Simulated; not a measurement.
# CaCo2As2 (I4/mmm): further runs

The runs below take CaCo2As2 through relaxation of cell and atoms, with r2SCAN.

Program: an electronic-structure code. These are calculated values, not measurements. Logs are shortened: lines on timing, memory, paths and dates and some standing lists are left out, and cuts for length are marked.

## (1) The structure

It takes space group I4/mmm (No. 139, tetragonal). Conventional cell: a = 4.009 Å, b = 4.009 Å, c = 10.094 Å, α = 90.00°, β = 90.00°, γ = 90.00°. Around As (site symmetry 4mm) lie 4 Co at 2.31 Å. Around Co (site symmetry -4m2) lie 4 As at 2.31 Å. Ca (site symmetry 4/mmm) is surrounded by 8 As at 3.15 Å and 8 Co at 3.22 Å.

The cell is a database's computed one.

## (2) Relaxation of cell and atoms, r2SCAN, collinear spin, ferromagnetic start

Input file input.yaml:

```yaml
crystal:
  lattice:
    - [-2.0043614094, 2.0043614094, 5.0470084001]
    - [2.0043614094, -2.0043614094, 5.0470084001]
    - [2.0043614094, 2.0043614094, -5.0470084001]
  atoms:
    - { symbol: As, position: [0.63651616, 0.63651616, 0.0] }
    - { symbol: As, position: [0.36348384, 0.36348384, 0.0] }
    - { symbol: Co, position: [0.25, 0.75, 0.5], spin: 2.0 }
    - { symbol: Co, position: [0.75, 0.25, 0.5], spin: 2.0 }
    - { symbol: Ca, position: [0.0, 0.0, 0.0] }
hamiltonian:
  xc: r2scan
  pseudopotentials: { kind: paw }
magnetization:
  spin_polarized: true
kpoints:
  mp_grid: { grid: [9, 9, 9] }
scf:
  occupations: { method: fermi_dirac, width: 0.05 }
output:
  forces: true
  stress: true
  eigenvalues: true
  write_density: true
  write_potential: true
  elf: true
  volumetric_format: npy
relax:
  f_tol: 0.01
  max_steps: 40
  cell: { stress_tol: 0.05 }
```

Potentials or basis: built-in PAW.

Started as:

```
$ dft run input.yaml --threads 2 --pin off --max-ram 5632MiB --backend cpu --events-out ev --progress --plain --runs-dir out
```

Standard output:

```text
Warning: RAYON_NUM_THREADS=2 ignored (pool sized by the plan → 2); use --threads N
Engine: dft, x86_64-unknown-linux-gnu
Pseudopotentials: kind: paw
Pseudopotential: As, paw, valence charge 15, recommended cutoff 500 eV (meta_gga), As.paw
Pseudopotential: Co, paw, valence charge 17, recommended cutoff 500 eV (meta_gga), Co.paw
Pseudopotential: Ca, paw, valence charge 10, recommended cutoff 500 eV (meta_gga), Ca.paw
Functional definition: r2SCAN
  parameter k0 = 0.174
  parameter k1 = 0.065
  parameter a1 = 4.9479
  exchange = r2scan_x(k0 = k0, k1 = k1, a1 = a1)
  correlation = r2scan_c
Crystal: 5 atoms, lattice volume = 81.105 Å³
Basis set: ecut = 500 eV, 2091 PW (Γ), exchange–correlation on 180×180×180 points (64 copies of the dense FFT grid, shifted against one another)
Bands: 47, of which v1, the nominal top of the filled ones, is band 37 counted from 1 (36 counted from 0)
Symmetry: 16 space group operations
Space group: I4/mmm (ITA 139), of the structure as read, at distance tolerance 4.3e-5 Å
Magnetic group: BNS 139.531 (UNI 1191), of the structure as read, at distance tolerance 4.3e-5 Å
k-points: 75 of 729
Non-local potential: As, projectors of the file, l = 0: 2, l = 1: 2, l = 2: 3, l = 3: 1
Non-local potential: Co, projectors of the file, l = 0: 3, l = 1: 2, l = 2: 3, l = 3: 1
Non-local potential: Ca, projectors of the file, l = 0: 3, l = 1: 2, l = 2: 2
PAW form: soft (Blöchl's): semilocal exchange-correlation on the pseudo side does not see the compensation charge
PAW frozen core: As, regenerated for the run's functional (the file was generated under x = pbe(κ = 0.804, μ = 0.2195149727645171), c = pbe(β = 0.06672455060314922))
PAW frozen core: Co, regenerated for the run's functional (the file was generated under x = pbe(κ = 0.804, μ = 0.2195149727645171), c = pbe(β = 0.06672455060314922))
PAW frozen core: Ca, regenerated for the run's functional (the file was generated under x = pbe(κ = 0.804, μ = 0.2195149727645171), c = pbe(β = 0.06672455060314922))
PAW one-centre angular grid: As, 590 points (default); XC on 160 Gauss nodes
PAW one-centre angular grid: Co, 590 points (default); XC on 160 Gauss nodes
PAW one-centre angular grid: Ca, 302 points (default); XC on 160 Gauss nodes
Initial density: superposition of atomic densities (chi_scale 0.1, normalization cell, long waves kept (reshape's long-wave potential 0.00 eV rms))
Starting moments: Σ|m| = 4 μB on 2 of 5 sites
Initial wavefunctions: pseudopotential atomic-orbital guess
Functional: x = r2scan, c = r2scan; τ floored in thin density (d = 2e-4 eV/Å³)
SCF iter   1: F=—  HF=-21815.783287 eV  |F-HF|=—  |Δ(HF+E_count)|=         —  Δρ=6.03e-2 (↑4.73e-2 ↓6.03e-2)  dr2=7.91e0  dr2_τ=5.28e-2  dr2_m=7.17e-2  M=3.528 μB ∫|m|=4.045 μB  β_m=1.00  ethr=3.10e-3  ⟨swp⟩=8.1  Hψ=29671  notcnv=0  defer=20
Mixer restart at iter 1: flushing history
preconditioner: auto → Kerker (q_TF=auto, 2.687 Å⁻¹)  [metal: Δε(μ)=0.007 eV  Ē_g=7.420 eV  σ=0.050 eV  W_gap=0.04  n_scr=32 (ndim 8)  ℏωp=22.6 eV  f_vac=0.000  D(μ)=5.37/eV (n_scr^D=52)]
spin=Collinear: Kerker preconditioning applied to the charge; magnetization (m = ρ↑ − ρ↓) channel mixes plain (no charge-response kernel on spin).
SCF iter   2: F=—  HF=-21813.787143 eV  |F-HF|=—  |Δ(HF+E_count)|=    2.00e0  Δρ=1.50e-2 (↑1.40e-2 ↓1.50e-2)  dr2=7.28e-1  dr2_τ=2.90e-2  dr2_m=1.55e-2  M=3.322 μB ∫|m|=3.903 μB  β_m=1.00  ethr=3.10e-3  ⟨swp⟩=2.7  Hψ=11574  notcnv=0  defer=231  κ⁻¹=1.0e0(r=1)
SCF iter   3: F=—  HF=-21814.637692 eV  |F-HF|=—  |Δ(HF+E_count)|=   8.51e-1  Δρ=1.87e-2 (↑1.04e-2 ↓1.87e-2)  dr2=5.13e-1  dr2_τ=5.13e-3  dr2_m=3.73e-2  M=3.144 μB ∫|m|=3.693 μB  β_m=1.00  ethr=9.84e-4  ⟨swp⟩=2.3  Hψ=9482  notcnv=0  defer=239  κ⁻¹=1.5e-2(r=2)
SCF iter   4: F=—  HF=-21815.719117 eV  |F-HF|=—  |Δ(HF+E_count)|=    1.08e0  Δρ=1.59e-2 (↑7.58e-3 ↓1.59e-2)  dr2=4.46e-1  dr2_τ=1.45e-3  dr2_m=2.74e-2  M=2.908 μB ∫|m|=3.433 μB  β_m=1.00  ethr=6.93e-4  ⟨swp⟩=2.4  Hψ=10137  notcnv=0  defer=239  κ⁻¹=5.2e-3(r=3)
[... 56 lines left out ...]
SCF iter  14: F=—  HF=-21816.942208 eV  |F-HF|=—  |Δ(HF+E_count)|=  4.73e-11  Δρ=6.47e-8 (↑6.47e-8 ↓6.14e-8)  dr2=6.78e-12  dr2_τ=1.04e-13  dr2_m=9.16e-15  M=1.653 μB ∫|m|=1.961 μB  β_m=1.00  ethr=1.00e-12  ⟨swp⟩=1.0  Hψ=7050  notcnv=0  κ⁻¹=2.0e-6(r=8)
SCF iter  15: F=-21816.942208 eV  HF=-21816.942208 eV  |F-HF|=7.28e-12  |Δ(HF+E_count)|=  1.09e-11  Δρ=7.71e-8 (↑3.90e-8 ↓7.71e-8)  dr2=9.26e-12  dr2_τ=2.57e-14  dr2_m=2.80e-13  M=1.653 μB ∫|m|=1.961 μB  ethr=1.00e-12  ⟨swp⟩=4.0  Hψ=27756  notcnv=0
SCF 3 converged in 15 iterations: F = -21816.942208 eV  dr2 = 9.26e-12
relax step   3: F+E_penalty+E_count = -21816.94220766 eV  Δ(F+E_penalty+E_count) = +1.464e-5 eV  max|allowed force component| = 1.301e-3 eV/Å  Δτ_max = 0.0000 Å  P = +0.008 GPa  Ω = 81.074 Å³  stress off target by 2.53e-2 GPa  SCF on the basis re-selected at this cell (its energy is not comparable with the rows above)  (15 SCF iters)
basis re-selected at this cell: Δ(F+E_penalty+E_count) = +1.464e-5 eV, ΔP = -0.000 GPa vs the last step (what re-selecting the basis moved, of the pressure what is left beyond the Pulay correction that the steps carried, after the strain that the cell walked since its last selection, with what the two solves' SCF thresholds leave and, on support functions, any second-order correction that the steps lacked; it is no measure of the basis error at this ecutwfc). This SCF's stress stands 2.53e-2 GPa from its target on what of the cell is left free (relax.cell.stress_tol is 5.00e-2 GPa) and its largest allowed force component is 1.30e-3 eV/Å (relax.f_tol is 1.00e-2 eV/Å): within both
SCF converged after 15 iterations
Stability not checked: this state was not tested for a lower state beside it, because the mixer in use, unlike msr1, does not test its closes by its own steps (another_mixer; see scf.mixing.algorithm and scf.lower_state_search)
Magnetization: 1.6527 μB (37.8263 up, 36.1737 down)
Absolute magnetization: 1.9624 μB (∫|ρ↑−ρ↓|, with the PAW one-centre terms)
Spin contamination: 0.0734 ħ² per cell (⟨S²⟩ above its minimum at these occupations)
Per-site moments (μB) at R_I (Å): [(0.003582758947889269, 0.9523286214042147), (0.003582758947889299, 0.9523286214042147), (0.8591681977451918, 0.9523286214042147), (0.8591681977451916, 0.9523286214042147), (0.0026564408560506786, 1.2995910601596614)]
Free energy (F): -21816.942208 eV
Harris-Foulkes:  -21816.942208 eV  (|F-HF|=7.28e-12)
Internal energy: -21816.923626 eV  (E = F + TS)
E sigma→0 (E₀):  -21816.932917 eV
Entropy (-TS):   -0.018581 eV (-3.716 meV/atom)
Fermi energy:    13.800007 eV
--- Per-component energies (eV) ---
  E_band       = -1172.725418
  E_kinetic    = 1401.342516
  E_local      = -11705.864895  (includes V_loc(G=0)·N_el)
  E_nonlocal   = -349.205802
  E_hartree    = 5456.836145
  E_xc         = -602.249487
  E_vxc        = -825.635439  (∫ρ·V_xc dr)
  E_paw        = -7618.720574  (= ΣΔE_a)
  E_vpaw       = -657.269993  (= ΣTr[D̂ρ^β])
  E_aug_tail   = 0.000058  (compensation charges beyond the density's cutoff)
  E_vtau       = 50.236189  (kinetic-family band-sum trace: ∫τ·v_τ [+ j·A + Jᵃ·Aᵃ] dr)
  E_ewald      = -8395.335694
  E_core_change = -3.725893  (= ΣΔE_core)
  E_smearing   = -0.018581  (= −TS)
  E_closure    = -0.000000  (closes the sum)
  Σ components = -21816.942208   (vs F -21816.942208, Δ=0.00e0)
--- Forces (eV/Å), atoms counted from 1 ---
  atom   1  As    -0.00000000     0.00000000    -0.00130117
  atom   2  As     0.00000000    -0.00000000     0.00130117
  atom   3  Co    -0.00000000     0.00000000    -0.00000000
  atom   4  Co     0.00000000     0.00000000     0.00000000
  atom   5  Ca    -0.00000000     0.00000000     0.00000000
  max |Σ_I F_I| component: 4.34e-19 eV/Å
--- Stress (GPa, compression-positive) ---
       -0.000470      -0.000000       0.000000
       -0.000000      -0.000470      -0.000000
        0.000000      -0.000000       0.025326
  P = ⅓ Tr σ = 0.0081 GPa (0.081 kbar)
--- Band table (eV; the first three rows and the last of 150) ---
  k-point 0 ↑: bands = ["-85.0995", "-85.0928", "-47.1261", "-47.1261", "-47.0849", "-47.0849", "-46.6970", "-46.6881", "-28.9377", "-22.9636", "-22.9378", "-22.9378", "-22.9258", "-22.9258", "-22.9206", "-22.8736", "-22.8727", "-22.8580", "-22.8536", "-9.1061", "-9.1061", "-9.0698", "-0.3155", "2.6944", "7.1162", "9.4958", "9.4958", "10.0702", "10.0934", "10.3111", "10.3111", "11.9827", "12.1591", "12.3658", "12.4651", "12.6379", "12.6379", "14.6953", "15.0790", "15.0790", "17.0694", "17.5038", "17.8807", "17.9299", "18.6788", "19.2238", "19.2238"]
  k-point 1 ↑: bands = ["-85.0991", "-85.0932", "-47.1268", "-47.1209", "-47.0903", "-47.0844", "-46.6965", "-46.6886", "-28.9368", "-22.9636", "-22.9384", "-22.9379", "-22.9261", "-22.9256", "-22.9205", "-22.8731", "-22.8725", "-22.8579", "-22.8538", "-9.1172", "-9.1133", "-9.0672", "-0.1482", "2.6716", "7.2597", "9.1466", "9.5017", "9.8352", "10.1737", "10.2332", "10.3588", "11.9402", "12.1345", "12.1620", "12.3456", "12.5182", "12.8182", "13.9182", "14.4628", "16.2002", "17.3497", "17.5264", "18.4521", "18.7650", "18.9222", "19.1280", "19.2565"]
  k-point 2 ↑: bands = ["-85.0981", "-85.0942", "-47.1283", "-47.1075", "-47.1041", "-47.0833", "-46.6951", "-46.6898", "-28.9345", "-22.9636", "-22.9398", "-22.9383", "-22.9269", "-22.9253", "-22.9201", "-22.8721", "-22.8721", "-22.8575", "-22.8543", "-9.1410", "-9.1318", "-9.0610", "0.2853", "2.6267", "7.4497", "8.7218", "8.8772", "9.5107", "10.4035", "10.4631", "10.4767", "11.7228", "11.9712", "12.1158", "12.1204", "12.2679", "12.9094", "13.2803", "13.8252", "17.3217", "17.6051", "17.6907", "17.7141", "18.5958", "18.7422", "19.1830", "20.9567"]
  k-point 74 ↓: bands = ["-83.7464", "-83.7396", "-45.6613", "-45.6612", "-45.6412", "-45.6319", "-45.6187", "-45.6186", "-28.9328", "-22.9657", "-22.9389", "-22.9387", "-22.9225", "-22.9223", "-22.9203", "-22.8699", "-22.8661", "-22.8555", "-22.8540", "-9.1076", "-9.0961", "-9.0835", "0.7912", "1.0141", "8.1453", "9.6826", "9.9261", "9.9580", "10.1461", "10.9918", "11.9232", "12.4992", "12.8918", "13.1594", "13.3875", "14.3465", "14.8405", "15.0477", "15.8852", "16.5075", "16.7751", "17.0066", "17.6944", "17.7555", "18.2732", "18.4506", "20.2711"]
--- Relaxed structure (2 steps of the walk, 2 accepted, 1 SCFs on fresh bases) ---
  F+E_penalty+E_count = -21816.94220766 eV   max|allowed force component| = 1.301e-3 eV/Å   (the final SCF, on the basis selected at the relaxed cell)
  cell:  # Å, volume = 81.0739 Å³
    - [-2.003519300764472, 2.003519300764472, 5.04933059740784]
    - [2.003519300764472, -2.003519300764472, 5.04933059740784]
    - [2.003519300764472, 2.003519300764472, -5.04933059740784]
  atoms:
    - { symbol: As, position: [0.6364083413808539, 0.6364083413808539, 1.2127169525180632e-35] }
    - { symbol: As, position: [0.36359165861914616, 0.36359165861914616, 5.984131498952868e-36] }
    - { symbol: Co, position: [0.24999999999999994, 0.7500000000000001, 0.5000000000000001] }
    - { symbol: Co, position: [0.7500000000000001, 0.24999999999999994, 0.5000000000000001] }
    - { symbol: Ca, position: [4.296415169287305e-21, 4.2964151692872896e-21, -1.471331573992813e-35] }
```

Wall time 96 s (2 threads of Intel Xeon 6975P-C (Granite Rapids), shared host); peak memory 1.2 GiB.

Results:

```
Free energy                            : -21816.9422 eV
Relaxed volume                         : 16.21 Å³/atom
Relaxed cell                           : a = 5.790 Å, b = 5.790 Å, c = 5.790 Å, α = 139.51°, β = 139.51°, γ = 58.60°
Space group after relaxing (to 0.05 Å) : I4/mmm (No. 139)
Energy gained by relaxing              : 0.0 meV/atom
Ionic steps                            : 3
Pressure after relaxing                : 0.0 GPa
Band gap on the k mesh                 : none (metal or under the smearing width)
Net moment                             : 1.65 μB per cell
Absolute moment                        : 1.96 μB per cell
Site moments                           : As +0.00; Co +0.86; Ca +0.00 μB
```

Final structure:
```xyz
5
Lattice="-2.0035 2.0035 5.0493 2.0035 -2.0035 5.0493 2.0035 2.0035 -5.0493" Properties=species:S:1:pos:R:3 pbc="T T T"
As    0.0000    0.0000    6.4269
As    0.0000    0.0000    3.6718
Co    2.0035    0.0000    2.5247
Co    0.0000    2.0035    2.5247
Ca    0.0000    0.0000    0.0000
```

Levels at points of the mesh, in eV from the Fermi level:
Spin up:
```tsv
k point	band 34	band 35	band 36	band 37	band 38	band 39	band 40	band 41
(0.00, 0.00, 0.00)	-1.43	-1.33	-1.16	-1.16	0.90	1.28	1.28	3.27
```
Spin down:
| k point | band 33 | band 34 | band 35 | band 36 | band 37 | band 38 | band 39 | band 40 |
| --- | --- | --- | --- | --- | --- | --- | --- | --- |
| (0.00, 0.00, 0.00) | -0.70 | -0.66 | -0.49 | -0.49 | 0.90 | 1.03 | 1.82 | 1.82 |

Caveat: the magnetic or orbital state may not be the lowest; the plane-wave basis is chosen anew once the cell has moved, so the energies of steps on either side of that aren't comparable; the PAW data sets come from PBE, with cores solved anew for the run's functional, which leaves a small shift of forces and pressure.

## (3) Relaxation of cell and atoms, r2SCAN, collinear spin, ferromagnetic start, target pressure 2 GPa, at which the enthalpy is minimised

input.yaml, as its differences from that of step 2:

```diff
@@ -31,2 +31,2 @@
   max_steps: 40
-  cell: { stress_tol: 0.05 }
+  cell: { stress_tol: 0.05, p_target: 2.0 }
```

Potentials or basis: built-in PAW.

Started as:

```
$ dft run input.yaml --threads 2 --pin off --max-ram 5632MiB --backend cpu --events-out ev --progress --plain --runs-dir out
```

It took 2.3 min on 2 threads of Intel Xeon 6975P-C (Granite Rapids), shared host; peak memory 1.2 GiB.

The run converged. Its results:

```
Free energy                                            : -21816.9320 eV
Relaxed volume                                         : 15.88 Å³/atom
Relaxed cell                                           : a = 5.739 Å, b = 5.739 Å, c = 5.739 Å, α = 139.37°, β = 139.37°, γ = 58.81°
Space group after relaxing (to 0.05 Å)                 : I4/mmm (No. 139)
Energy change on relaxing (the enthalpy is what falls) : +2.0 meV/atom
Ionic steps                                            : 5
Pressure after relaxing                                : 2.0 GPa
Band gap on the k mesh                                 : none (metal or under the smearing width)
Net moment                                             : 1.62 μB per cell
Absolute moment                                        : 1.93 μB per cell
Site moments                                           : As +0.00; Co +0.84; Ca +0.00 μB
```

Step by step:
```csv
step,energy change (eV),largest force (eV/Å),volume (Å³)
1,0.0000,0.0124,81.10
2,0.0098,0.0556,79.40
3,0.0093,0.0150,79.43
4,0.0094,0.0000,79.41
5,0.0101,0.0001,79.41
```

Final structure:
```cif
data_structure
_symmetry_space_group_name_H-M 'P 1'
_symmetry_Int_Tables_number 1
_cell_length_a 5.7395
_cell_length_b 5.7395
_cell_length_c 5.7395
_cell_angle_alpha 139.371
_cell_angle_beta 139.371
_cell_angle_gamma 58.809
_cell_volume 79.41
loop_
_atom_site_label
_atom_site_type_symbol
_atom_site_fract_x
_atom_site_fract_y
_atom_site_fract_z
_atom_site_occupancy
As1 As 0.63511 0.63511 0.00000 1
As2 As 0.36489 0.36489 0.00000 1
Co1 Co 0.25000 0.75000 0.50000 1
Co2 Co 0.75000 0.25000 0.50000 1
Ca1 Ca 0.00000 0.00000 0.00000 1
```

Levels at points of the mesh, in eV from the Fermi level:
Spin up:
| k point | band 34 | band 35 | band 36 | band 37 | band 38 | band 39 | band 40 | band 41 |
| --- | --- | --- | --- | --- | --- | --- | --- | --- |
| (0.00, 0.00, 0.00) | -1.40 | -1.32 | -1.16 | -1.16 | 0.85 | 1.27 | 1.27 | 3.41 |
Spin down:
| k point | band 34 | band 35 | band 36 | band 37 | band 38 | band 39 |
| --- | --- | --- | --- | --- | --- | --- |
| (0.00, 0.00, 0.00) | -0.71 | -0.51 | -0.51 | 0.85 | 1.04 | 1.80 |

Caveat: the magnetic or orbital state may not be the lowest; the plane-wave basis is chosen anew once the cell has moved, so the energies of steps on either side of that aren't comparable; the PAW data sets come from PBE, with cores solved anew for the run's functional, which leaves a small shift of forces and pressure.

## (4) Relaxation of cell and atoms, r2SCAN, collinear spin, ferromagnetic start, target pressure 5 GPa, at which the enthalpy is minimised

input.yaml, as its differences from that of step 3:

```diff
@@ -31,2 +31,2 @@
   max_steps: 40
-  cell: { stress_tol: 0.05, p_target: 2.0 }
+  cell: { stress_tol: 0.05, p_target: 5.0 }
```

Started as:

```
$ dft run input.yaml --threads 2 --pin off --max-ram 5632MiB --backend cpu --events-out ev --progress --plain --runs-dir out
```

Wall time 3.2 min (2 threads of Intel Xeon 6975P-C (Granite Rapids), shared host); peak memory 1.2 GiB.

It converged, with:

```
Free energy                                            : -21816.8854 eV
Relaxed volume                                         : 15.45 Å³/atom
Relaxed cell                                           : a = 5.677 Å, b = 5.677 Å, c = 5.677 Å, α = 139.25°, β = 139.25°, γ = 59.00°
Space group after relaxing (to 0.05 Å)                 : I4/mmm (No. 139)
Energy change on relaxing (the enthalpy is what falls) : +11.3 meV/atom
Ionic steps                                            : 7
Pressure after relaxing                                : 5.0 GPa
Band gap on the k mesh                                 : none (metal or under the smearing width)
Net moment                                             : 1.56 μB per cell
Absolute moment                                        : 1.87 μB per cell
Site moments                                           : As +0.00; Co +0.81; Ca +0.00 μB
```

The path:
```
step  energy change (eV)  largest force (eV/Å)  volume (Å³)
   1              0.0000                0.0124        81.10
   2              0.0676                0.1819        76.93
   3              0.0517                0.0371        77.37
   4              0.0545                0.0020        77.27
   5              0.0560                0.0023        77.27
   6              0.0567                0.0003        77.25
   7              0.0567                0.0003        77.25
```

Final structure:
```
As Co Ca
1.0
    -1.97687    1.97687    4.94143
     1.97687   -1.97687    4.94143
     1.97687    1.97687   -4.94143
As Co Ca
2 2 1
Direct
  0.63349 0.63349 0.00000
  0.36651 0.36651 0.00000
  0.25000 0.75000 0.50000
  0.75000 0.25000 0.50000
  0.00000 0.00000 0.00000
```

Levels at points of the mesh, in eV from the Fermi level:
Spin up:
| k point | band 35 | band 36 | band 37 | band 38 | band 39 | band 40 | band 41 | band 42 |
| --- | --- | --- | --- | --- | --- | --- | --- | --- |
| (0.00, 0.00, 0.00) | -1.30 | -1.16 | -1.16 | 0.78 | 1.26 | 1.26 | 3.61 | 4.04 |
Spin down:
| k point | band 34 | band 35 | band 36 | band 37 | band 38 | band 39 |
| --- | --- | --- | --- | --- | --- | --- |
| (0.00, 0.00, 0.00) | -0.78 | -0.54 | -0.54 | 0.78 | 1.04 | 1.78 |

Caveat: the magnetic or orbital state may not be the lowest; the plane-wave basis is chosen anew once the cell has moved, so the energies of steps on either side of that aren't comparable; the PAW data sets come from PBE, with cores solved anew for the run's functional, which leaves a small shift of forces and pressure.

## (5) Summary

```csv
cell,target pressure (GPa),gap on the mesh (eV),pressure (GPa),moment (μB)
relaxed,0,none,0.0,1.65
relaxed to 2 GPa,2,none,2.0,1.62
relaxed to 5 GPa,5,none,5.0,1.56
```

Alike in all rows: task relaxation of cell and atoms; level r2SCAN; potentials or basis built-in PAW; spin collinear, ferromagnetic start; k mesh 9 × 9 × 9; cutoff (eV) 500; smearing fermi-dirac 0.05 eV.

Caveats: the magnetic or orbital state may not be the lowest; the plane-wave basis is chosen anew once the cell has moved, so the energies of steps on either side of that aren't comparable; the PAW data sets come from PBE, with cores solved anew for the run's functional, which leaves a small shift of forces and pressure.

Total energies depend on the potentials used, so only differences within one code and one set of settings carry meaning.
